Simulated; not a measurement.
# SiO2 (Ama2): a series of runs, part 3 of 3

Earlier steps stand in the parts before.

## Step 5: Relaxation of cell and atoms, PBEsol+D4

Input file input.yaml:

```yaml
crystal:
  lattice:
    - [8.27706003, 0.0, 0.0]
    - [0.0, 4.40433797, 2.4810154021]
    - [0.0, -4.40433797, 2.4810154021]
  atoms:
    - { symbol: Si, position: [0.06267094, 0.65976343, 0.33132652] }
    - { symbol: Si, position: [0.56267094, 0.33132652, 0.65976343] }
    - { symbol: Si, position: [0.43732906, 0.65976343, 0.33132652] }
    - { symbol: Si, position: [0.93732906, 0.33132652, 0.65976343] }
    - { symbol: O, position: [0.95668027, 0.96807212, 0.53467447] }
    - { symbol: O, position: [0.5, 0.39658322, 0.39658322] }
    - { symbol: O, position: [0.04331973, 0.53467447, 0.96807212] }
    - { symbol: O, position: [0.75, 0.42638748, 0.73876801] }
    - { symbol: O, position: [0.45668027, 0.53467447, 0.96807212] }
    - { symbol: O, position: [0.25, 0.73876801, 0.42638748] }
    - { symbol: O, position: [0.54331973, 0.96807212, 0.53467447] }
    - { symbol: O, position: [0.0, 0.39658322, 0.39658322] }
hamiltonian:
  xc: pbesol
  pseudopotentials: { kind: paw }
  dispersion: d4
kpoints:
  mp_grid: { grid: [4, 6, 6] }
scf:
  occupations: { method: fermi_dirac, width: 0.05 }
output:
  forces: true
  stress: true
  eigenvalues: true
relax:
  f_tol: 0.01
  max_steps: 40
  cell: { stress_tol: 0.05 }
```

Potentials or basis: built-in PAW.

Launch:

```console
$ dft run input.yaml --threads 4 --pin off --max-ram 11264MiB --backend cpu --events-out ev --progress --plain --runs-dir out
```

The log of the run:

```text
Warning: RAYON_NUM_THREADS=4 ignored (pool sized by the plan → 4); use --threads N
Engine: dft, aarch64-unknown-linux-gnu
Pseudopotentials: kind: paw
Pseudopotential: Si, paw, valence charge 4, recommended cutoff 420 eV (normal), Si.paw
Pseudopotential: O, paw, valence charge 6, recommended cutoff 420 eV (normal), O.paw
Functional definition: PBEsol
  exchange = pbesol_x
  correlation = pbesol_c
Crystal: 12 atoms, lattice volume = 180.891 Å³
Basis set: ecut = 420 eV, 3541 PW (Γ), exchange–correlation on 120×72×72 points (8 copies of the dense FFT grid, shifted against one another)
Bands: 44, of which v1, the nominal top of the filled ones, is band 32 counted from 1 (31 counted from 0)
Symmetry: 4 space group operations
Space group: Ama2 (ITA 40), of the structure as read, at distance tolerance 5.7e-5 Å
k-points: 39 of 144 (time reversal used)
Non-local potential: Si, projectors of the file, l = 0: 2, l = 1: 2, l = 2: 2
Non-local potential: O, projectors of the file, l = 0: 2, l = 1: 2, l = 2: 1
[... 149 lines left out ...]
  k-point 2: bands = ["-18.0730", "-17.6077", "-17.2417", "-16.6497", "-16.2865", "-16.2780", "-16.2297", "-16.2255", "-7.7365", "-6.7536", "-6.0341", "-5.1192", "-4.5394", "-4.4007", "-4.0837", "-3.9697", "-2.2408", "-2.0012", "-1.6199", "-1.5760", "-1.4542", "-1.0493", "-0.9808", "-0.7054", "-0.6063", "-0.4768", "-0.2950", "0.0548", "0.1037", "0.4357", "0.4379", "0.7018", "7.9205", "9.8022", "9.9027", "10.1057", "10.2936", "10.5415", "10.8619", "10.8781", "11.4257", "11.5784", "12.1327", "12.2456"]
  k-point 38: bands = ["-17.7547", "-17.7547", "-17.0577", "-17.0577", "-16.2716", "-16.2716", "-16.2687", "-16.2687", "-7.0911", "-7.0911", "-5.4797", "-5.4797", "-4.2927", "-4.2927", "-4.1732", "-4.1732", "-1.9802", "-1.9802", "-1.4995", "-1.4995", "-1.4798", "-1.4798", "-1.0458", "-1.0458", "-0.8387", "-0.8387", "-0.2223", "-0.2223", "0.3271", "0.3271", "0.5624", "0.5624", "9.1860", "9.1860", "9.7336", "9.7336", "10.3424", "10.3424", "11.0158", "11.0158", "11.6428", "11.6428", "12.3609", "12.3609"]
--- Relaxed structure (6 steps of the walk, 6 accepted, 2 SCFs on fresh bases) ---
  F+E_penalty+E_count = -6987.47008435 eV   max|allowed force component| = 6.099e-4 eV/Å   (the final SCF, on the basis selected at the relaxed cell)
  cell:  # Å, volume = 178.5380 Å³
    - [8.261869992285282, -3.171005876687839e-34, 1.0570019588959461e-33]
    - [1.480984766389057e-34, 4.377898291972479, 2.4680651238239277]
    - [4.855656820275173e-34, -4.377898291972479, 2.4680651238239277]
  atoms:
    - { symbol: Si, position: [0.06277052225089591, 0.6595223317171277, 0.3313651394541841] }
    - { symbol: Si, position: [0.562770522250896, 0.3313651394541841, 0.6595223317171277] }
    - { symbol: Si, position: [0.43722947774910415, 0.6595223317171277, 0.3313651394541841] }
    - { symbol: Si, position: [0.9372294777491043, 0.3313651394541841, 0.6595223317171277] }
    - { symbol: O, position: [0.9533134826990372, 0.9657217235804655, 0.541056871241263] }
    - { symbol: O, position: [0.5, 0.38554000889659723, 0.38554000889659723] }
    - { symbol: O, position: [0.046686517300962904, 0.541056871241263, 0.9657217235804655] }
    - { symbol: O, position: [0.75, 0.43466506568375896, 0.7449177945369663] }
    - { symbol: O, position: [0.45331348269903715, 0.541056871241263, 0.9657217235804655] }
    - { symbol: O, position: [0.25, 0.7449177945369663, 0.43466506568375896] }
    - { symbol: O, position: [0.546686517300963, 0.9657217235804655, 0.541056871241263] }
    - { symbol: O, position: [-1.091573345040228e-21, 0.38554000889659723, 0.38554000889659723] }
```

Wall time 56 s (4 threads of Arm Neoverse V2, shared host); peak memory 0.62 GiB.

What came out:

| Property | Result |
| --- | --- |
| Free energy | -6987.4701 eV |
| Relaxed volume | 14.88 Å³/atom |
| Relaxed cell | a = 8.262 Å, b = 5.026 Å, c = 5.026 Å, α = 121.18°, β = 90.00°, γ = 90.00° |
| Space group after relaxing (to 0.05 Å) | Ama2 (No. 40) |
| Energy gained by relaxing | 1.4 meV/atom |
| Ionic steps | 8 |
| Pressure after relaxing | 0.0 GPa |
| Band gap on the k mesh | 5.77 eV, direct |

The path:
```csv
step,energy change (eV),largest force (eV/Å),volume (Å³)
1,0.0000,0.1471,180.89
2,-0.0038,0.0987,181.57
3,-0.0049,0.0369,182.32
4,-0.0165,0.0154,180.33
5,-0.0220,0.0093,179.05
6,-0.0161,0.0092,179.05
7,-0.0181,0.0007,178.54
8,-0.0162,0.0007,178.54
```

Final structure:
```yaml
crystal:
  lattice:
    - [8.26187, 0.00000, 0.00000]
    - [0.00000, 4.37790, 2.46807]
    - [0.00000, -4.37790, 2.46807]
  atoms:
    - { symbol: Si, position: [0.06277, 0.65952, 0.33137] }
    - { symbol: Si, position: [0.56277, 0.33137, 0.65952] }
    - { symbol: Si, position: [0.43723, 0.65952, 0.33137] }
    - { symbol: Si, position: [0.93723, 0.33137, 0.65952] }
    - { symbol: O, position: [0.95331, 0.96572, 0.54106] }
    - { symbol: O, position: [0.50000, 0.38554, 0.38554] }
    - { symbol: O, position: [0.04669, 0.54106, 0.96572] }
    - { symbol: O, position: [0.75000, 0.43467, 0.74492] }
    - { symbol: O, position: [0.45331, 0.54106, 0.96572] }
    - { symbol: O, position: [0.25000, 0.74492, 0.43467] }
    - { symbol: O, position: [0.54669, 0.96572, 0.54106] }
    - { symbol: O, position: [0.00000, 0.38554, 0.38554] }
```

Levels at points of the mesh, in eV from the valence-band top:
```csv
k point,band 28,band 29,band 30,band 31,band 32,band 33,band 34,band 35,band 36,band 37
"(0.00, 0.00, 0.00)",-0.80,-0.62,-0.38,-0.13,0.00,5.77,8.03,8.81,8.99,9.11
"(0.00, 0.00, -0.50)",-0.87,-0.73,-0.56,-0.41,-0.15,7.97,8.59,9.35,9.38,9.51
"(0.00, -0.50, -0.50)",-0.94,-0.69,-0.63,-0.34,-0.07,8.01,8.56,9.20,9.22,9.39
"(-0.50, 0.00, 0.00)",-0.79,-0.44,-0.44,-0.09,-0.09,6.64,6.64,9.04,9.04,9.77
"(-0.50, 0.00, -0.50)",-0.74,-0.57,-0.45,-0.35,-0.33,8.30,8.54,8.83,9.12,9.55
"(-0.50, -0.50, -0.50)",-1.04,-0.50,-0.50,-0.26,-0.26,8.36,8.36,8.91,8.91,9.52
```

Caveat: the plane-wave basis is chosen anew once the cell has moved, so the energies of steps on either side of that aren't comparable; the pressure holds a Pulay correction of +0.6 GPa for the finite cutoff; the PAW data sets come from PBE, with cores solved anew for the run's functional, which leaves a small shift of forces and pressure. A k mesh can miss the band edges.

## Step 6: Overview

```tsv
level	gap on the mesh (eV)	pressure (GPa)	relaxed volume (Å³/atom)
PBEsol	5.70	0.0	15.34
PBEsol+D3(BJ)	5.80	0.0	14.67
PBEsol+D3(BJ)-ATM	5.79	0.0	14.73
PBEsol+D4	5.77	0.0	14.88
```

Alike in all rows: task relaxation of cell and atoms; potentials or basis built-in PAW; no spin polarisation; cell relaxed; k mesh 4 × 6 × 6; cutoff (eV) 420; smearing fermi-dirac 0.05 eV.

Caveats: the plane-wave basis is chosen anew once the cell has moved, so the energies of steps on either side of that aren't comparable; the PAW data sets come from PBE, with cores solved anew for the run's functional, which leaves a small shift of forces and pressure.

Absolute energies hang on the potentials; compare differences alone.
